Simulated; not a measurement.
**What moves the field gradients of SiO2?**

Cell of run 1: a measured structure from the Crystallography Open Database (COD), atoms as given.

Space group P3_221 (No. 154); a = 4.9164, c = 5.4084 Å, γ = 120.00°.

| site | Wyckoff | site symmetry | x | y | z |
| --- | --- | --- | --- | --- | --- |
| Si | 3a | .2. | 0.4697 | 0.0000 | 0.6667 |
| O | 6c | 1 | 0.4135 | 0.2676 | 0.7856 |

One atom of each set is listed.

Relaxed positions (PBE, cell held):

Si (0.4659, 0.0000, 0.6667)
O (0.4102, 0.2742, 0.7794)

All runs are DFT with the program (plane waves and PAW, scalar-relativistic unless spin–orbit coupling is named, Γ-centred meshes, Fermi–Dirac smearing where given) in this cell.

Run 1: PBE, atoms as given; 420 eV, 7×7×6 k-points, smearing 0.02 eV.
Run 2: PBE, atoms relaxed; 420 eV, 7×7×6 k-points, smearing 0.02 eV.
Run 3: r2SCAN, at the relaxed atoms; 500 eV, 7×7×6 k-points, smearing 0.02 eV.
Run 4: LDA, at the relaxed atoms; 420 eV, 7×7×6 k-points, smearing 0.02 eV.
Run 5: PBEsol, at the relaxed atoms; 420 eV, 7×7×6 k-points, smearing 0.02 eV.

Task: What does each run give, and what moves the gradients most?

Result: 

```csv
run,Si V_zz (η),O V_zz (η)
1,0.78 (0.63),9.15 (0.20)
2,0.67 (0.59),9.35 (0.25)
3,0.64 (0.60),9.22 (0.25)
4,0.64 (0.59),9.09 (0.24)
5,0.65 (0.59),9.17 (0.25)
```

V_zz in 10²¹ V/m². Against run 1, the gradient tensors on these sites move by at most 0.39 in run 2 (O), 0.31 in run 3 (O), 0.25 in run 4 (O), 0.29 in run 5 (O). Taken one at a time, the positions of the atoms (as given or relaxed) move the tensors on these sites by up to 0.39 (largest principal value of the change, on O), the functional (between the two that differ most) by 0.26 (O).

In runs 1, 3, 4 the atoms aren't at the calculated equilibrium (largest force 0.36, 0.29, 0.34 eV/Å). The cell isn't the equilibrium one in runs 1, 4 (calculated pressure 7, -5 GPa), and the entry's cell may itself be off.

Timing: 5 timed runs behind this (inputs of 9 atoms) took 5.1 to 16 s of wall time each (median 6 s), on 4 threads of Intel Xeon Platinum 8259CL (Skylake/Cascade Lake). Launch command: `dft run input.yaml --threads 4 --pin off --max-ram 8192MiB --backend cpu --events-out ev --progress --plain --runs-dir out`. The hosts were shared, and the program was a development build.
